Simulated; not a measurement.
Input and command of a calculation (plane waves; scalar-relativistic PAW potentials unless the input names others):

```yaml
crystal:
  lattice:
    - [3.3566720899, 0.0, 0.0]
    - [-1.6783360449, 2.906963302, 0.0]
    - [0.0, 0.0, 4.9120383688]
  atoms:
    - { symbol: Hf, position: [0.6666666667, 0.3333333333, 0.7692207375] }
    - { symbol: Hf, position: [0.3333333333, 0.6666666667, 0.2692207375] }
    - { symbol: C, position: [0.0, 0.0, -0.0192207375] }
    - { symbol: C, position: [0.0, 0.0, 0.4807792625] }
basis:
  ecutwfc: 420
kpoints:
  mp_grid: { grid: [15, 15, 8] }
hamiltonian:
  xc: pbe
scf:
  occupations: { method: gaussian, width: 0.1 }
  max_iter: 1
output:
  forces: true
  eigenvalues: true
  stress: true
```

```bash
dft run input.yaml --threads 1 --pin off --max-ram 1331MiB --backend cpu --events-out ev --progress --plain --runs-dir out
```

Abridged log:
```
Basis set: ecut = 420 eV, 929 PW (Γ), exchange–correlation on 48×48×72 points (8 copies of the dense FFT grid, shifted against one another)
Bands: 36, of which v1, the nominal top of the filled ones, is band 30 counted from 1 (29 counted from 0)
Symmetry: 12 space group operations
k-points: 135 of 1800 (time reversal used)
SCF iter   1: F=—  HF=-31947.032635 eV  |F-HF|=—  |Δ(HF+E_count)|=         —  Δρ=5.69e-3  dr2=6.86e-3  ethr=1.77e-3  ⟨swp⟩=4.8  Hψ=42082  notcnv=0
```

Task: What should be changed?

Result: The fault is too few SCF iterations (scf.max_iter: not typed → 1, the first being the value of the sound run). Setting it back cures it. The log, from which this was withheld above, says: «Error: did not converge after 1 iterations: dr2 = 6.86e-3 (threshold 1.00e-7), under the density mixer `msr1`, which `scf.mixing.algorithm: auto` chose by the deck's other keys (type `scf.mixing.algorithm: msr1` to keep it); raise `scf.max_iter`, which need not help a stalled SCF, or adjust the mixing (`scf.mixing`) or, under a smearing, its width (`scf.occupations.width` …» The run stopped without converging. A reference run from the same start on usual settings converged with pressure 14.02 GPa, largest force 1.511 eV/Å, no gap on the mesh.

Cost: of two timed runs behind this (inputs of 4 atoms; 1 unconverged or failed), the shorter lasted 5 s of wall time and the longer 14 s, on one thread (processor not recorded). The program was a development build.
